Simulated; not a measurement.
**Computed properties of TeRh**

```
Te Rh
1.0
     4.02706    0.00000    0.00000
    -2.01353    3.48754    0.00000
     0.00000    0.00000    5.69372
Te Rh
2 2
Direct
  0.33333 0.66667 0.25000
  0.66667 0.33333 0.75000
  0.00000 0.00000 0.00000
  0.00000 0.00000 0.50000
```

Atoms are numbered in the order listed.

The cell is the one relaxed in the Materials Project (mp-1628), not relaxed further here; entries there can be hypothetical.

No spin–orbit coupling, which matters for the heavy atoms here.

All numbers are computed: DFT, r2SCAN, all-electron LAPW, scalar-relativistic; DFT, r2SCAN, PAW with the program's default frozen-core files, scalar-relativistic.

For LAPW: a Γ-centred 10×10×6 k mesh, Fermi–Dirac smearing of 0.03 eV, basis error target 1 meV/atom, no spin polarisation. PAW takes a cutoff of 500 eV at this cell (files made with PBE, cores remade for this functional). The runs share mesh, smearing and spin set-up. Values come from LAPW unless marked.

| Quantity | Value |
| --- | --- |
| Band gap | none: bands cross the Fermi level, a metal |
| Stress xx, yy, zz (compression positive) | 0.01, 0.01, -0.23 GPa |
| Density of states at the Fermi level (0.2 eV bin) | 2.40 states/eV per cell |
| Löwdin charges (with 0.33 e of the cell spilling out of the atomic basis, so their sizes and signs hang on that basis) | Te1 0.21, Rh3 -0.05 e |
| Bader charges (from the PAW run) | Te1 +0.17, Rh3 -0.17 e |
| Volume per atom | 19.99 Å³ |
| Pressure at this cell | -0.7 kbar |

Cost: of two timed runs behind this (inputs of 4 atoms), the shorter needed 40 s of wall time and the longer 89 s, on one thread of Intel Xeon Platinum 8488C (Sapphire Rapids). Launch command: `dft run input.yaml --threads 1 --pin off --max-ram 4096MiB --backend cpu --events-out ev --progress --plain --runs-dir out`. The hosts were shared with other jobs. The program was a development build.
